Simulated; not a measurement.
Write the native input for the program that does the following.

- Task: single point
- Functional: PBE
- Potentials or basis: all-electron LAPW, scalar-relativistic
- Cutoff: 270 eV (chosen from the basis error)
- Basis error allowed: 0.002 eV/atom
- k mesh: 6 × 6 × 6
- Occupations: fermi-dirac, width 0.05 eV
- Spin: no spin polarisation
- Hubbard terms: Ni d U = 6 eV, Pt d U = 3 eV

NiPt:

```xyz
4
Lattice="0.0000 2.7099 3.5783 2.7099 0.0000 3.5783 2.7099 2.7099 0.0000" Properties=species:S:1:pos:R:3 pbc="T T T"
Pt    0.0000    0.0000    0.0000
Pt    2.7099    2.7099    3.5783
Ni    1.3550    1.3550    1.7892
Ni    4.0649    4.0649    5.3675
```

The cell comes from a database or a generator and needn't be the stable form of this composition.

One way to write it, as run:

input.yaml

```yaml
crystal:
  lattice:
    - [0.0, 2.7099397941, 3.57832]
    - [2.7099397941, 0.0, 3.57832]
    - [2.7099397941, 2.7099397941, 0.0]
  atoms:
    - { symbol: Pt, position: [0.0, 0.0, 0.0] }
    - { symbol: Pt, position: [0.5, 0.5, 0.5] }
    - { symbol: Ni, position: [0.25, 0.25, 0.25] }
    - { symbol: Ni, position: [0.75, 0.75, 0.75] }
kpoints:
  mp_grid: { grid: [6, 6, 6] }
scf:
  occupations: { method: fermi_dirac, width: 0.05 }
hamiltonian:
  xc: pbe
  pseudopotentials: { kind: all_electron, lapw: { basis_error: 0.002 } }
  hubbard:
    sites: [{ species: Ni, l: d, u_eff: 6 }, { species: Pt, l: d, u_eff: 3 }]
    double_counting: fll
    projectors: ortho-atomic
output:
  forces: true
  stress: true
  eigenvalues: true
  hubbard: {}
```

Potentials or basis: all-electron LAPW, scalar-relativistic.

The run is started by

```console
$ dft run input.yaml --threads 4 --pin off --max-ram 12288MiB --backend cpu --events-out ev --progress --plain --runs-dir out
```

It gave:

```json
{
 "Pressure": "3.8 GPa",
 "Band gap on the k mesh": "none (metal or under the smearing width)"
}
```

Caveat: the k mesh is thin for a metal, which can move the energy by tens of meV per atom; U is the effective U less J, on atomic orbitals that reach past the spheres; U without spin polarisation on a metal has little footing; the U is typed as a test and isn't derived for this compound.

Run time: 29 s on 4 threads of Intel(R) Xeon(R) Processor @ 2.50GHz (Skylake/Cascade Lake), with other jobs on the host, peak memory 0.7 GiB.
